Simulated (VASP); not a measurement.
Here is a VASP 6.6.1 calculation.

INCAR

```
SYSTEM = NaCl7
ALGO     = Normal         ! electronic algorithm
EDIFF    = 1E-7           ! SCF threshold, eV
ENCUT    = 520            ! plane-wave cutoff, eV
GGA      = PE             ! functional
ISIF     = 2              ! what is computed and relaxed
ISMEAR   = -1             ! smearing method
LASPH    = .True.         ! aspherical terms in the spheres
LCHARG   = .False.        ! write CHGCAR
LREAL    = .False.        ! projectors in reciprocal space
LWAVE    = .False.        ! write WAVECAR
NBANDS   = 38             ! bands
NELM     = 100            ! most SCF steps
PREC     = Accurate       ! precision mode
SIGMA    = 0.05           ! smearing width, eV
```

Contents of KPOINTS:

```
k-points
0
Gamma
  5 5 5
  0 0 0
```

Contents of POSCAR:

```
NaCl7
1.0
    5.9449411700      0.0000000000      0.0000000000
    0.0000000000      5.9449411700      0.0000000000
    0.0000000000      0.0000000000      5.9449411700
Cl Na
7 1
Direct
    0.8289027300      0.5000000000      0.0000000000
    0.1710972700      0.5000000000      0.0000000000
    0.5000000000      0.0000000000      0.8289027300
    0.5000000000      0.0000000000      0.1710972700
    0.0000000000      0.8289027300      0.5000000000
    0.0000000000      0.1710972700      0.5000000000
    0.5000000000      0.5000000000      0.5000000000
    0.0000000000      0.0000000000      0.0000000000
```

Potentials or basis: VASP PAW PBE potentials, release 64 (Cl, Na_pv).

Run with:

```sh
$ cat potpaw_PBE.64/Cl/POTCAR potpaw_PBE.64/Na_pv/POTCAR > POTCAR
$ mpirun -np 1 vasp_std > vasp.out
```

Problem. Predict the pressure.

Solution. 1.4 GPa.

Problem. Predict the band gap on the k mesh.

Solution. 0.53 eV, indirect (least direct gap 0.65 eV).

Problem. Predict the largest force.

Solution. 0.265 eV/Å.

Forces in eV/Å, atoms in the order of the input:
```
Cl  -0.265  0.000  0.000
Cl   0.265  0.000  0.000
Cl   0.000  0.000 -0.265
Cl   0.000  0.000  0.265
Cl   0.000 -0.265  0.000
Cl   0.000  0.265  0.000
Cl   0.000  0.000  0.000
Na   0.000  0.000  0.000
```

Caveat: an odd mesh through Γ misses points on the zone boundary, where band edges often lie. A hybrid or GW would open this gap; PBE tends to underestimate it.

The PBE single point behind this (8 atoms in its input) took 76 s of wall time on one MPI rank of Intel Xeon Platinum 8488C (Sapphire Rapids). The host was shared with other jobs, which can slow a run.
